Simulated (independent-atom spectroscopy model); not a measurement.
**B₆O: electron backscattering and penetration**

Material: B₆O, density 2.603 g/cm³ (from a cell in the Crystallography Open Database). Monte Carlo simulation with 6000 electron tracks, free-atom Dirac elastic cross sections and the Joy-Luo stopping power; no straggling, secondaries or channelling.

Input settings:

```yaml
task: "sem"
elements: ["B", "O"]
counts: [6, 1]
density: 2.603   # g/cm^3
beam_energy: [7, 10, 30]   # keV
tilt: 70   # deg
```

Beam tilt 70° from the normal.

```csv
beam (keV),backscatter coefficient,mean exit energy / beam energy,depth holding 99 % of tracks (nm),median deposition depth (nm),radius holding 90 % of exits (nm)
7,0.35,0.67,440,100,400
10,0.34,0.67,810,190,750
30,0.34,0.68,5700,1300,5200
```

Run: 0.62 s of CPU time on 1 thread of Intel(R) Xeon(R) Processor @ 2.60GHz (shared host), peak memory 0.87 GiB.
